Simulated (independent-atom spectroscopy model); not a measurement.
Simulated without chemical shifts from Dirac-Slater cross sections, dipole angular factors and TPP-2M paths; analyser transmission is flat. The TPP-2M gap parameter is set to 0, which shortens the paths if the solid is an insulator. The tabulated P 2p energy lies about 5 eV above that of elemental phosphorus, near the values of phosphates. Listed are full shells bound by more than 14 eV, with kinetic energy above 150 eV and area above 1 % of the strongest (a doublet is listed only if both partners pass the cuts on binding and kinetic energy, and then whole if its stronger partner passes 1 %); Auger lines and the 2s levels of N, O and F are left out, and shallow levels are bands in real solids. Conditions: photon energy 1486.7 eV, 54.7° between source and analyser; density 4.058 g/cm³.

Task: Which composition gives this spectrum?

```tsv
binding energy (eV)	relative intensity
16.2	1.4
25.4	6.3
44.3	4.3
75.1	19.8
77.3	10.3
122.5	11.4
135.3	9.3
136.2	4.7
189.3	13.5
346.2	33.9
349.7	17.4
438.4	25.3
932.7	100.0
952.3	50.3
1096.7	26.4
```

In this model the signal per atom, relative to the largest, is 0.135 for the peak at 189.3, 0.339 for the peak at 346.2, 1.00 for the peak at 932.7.

A. CaCu₂P₂
B. Ca₂Cu₆P₅
C. CaCu₄P₂
D. CaCuP

Result: D. Assignments: 16.2 P 3s, 25.4 Ca 3p, 44.3 Ca 3s, 75.1 Cu 3p3/2, 77.3 Cu 3p1/2, 122.5 Cu 3s, 135.3 P 2p3/2, 136.2 P 2p1/2, 189.3 P 2s, 346.2 Ca 2p3/2, 349.7 Ca 2p1/2, 438.4 Ca 2s, 932.7 Cu 2p3/2, 952.3 Cu 2p1/2, 1096.7 Cu 2s. Intensity over signal per atom gives P 13.5/0.135 ≈ 100, Ca 33.9/0.339 ≈ 100, Cu 100.0/1.00 ≈ 100, in the ratio 1 : 1 : 1.
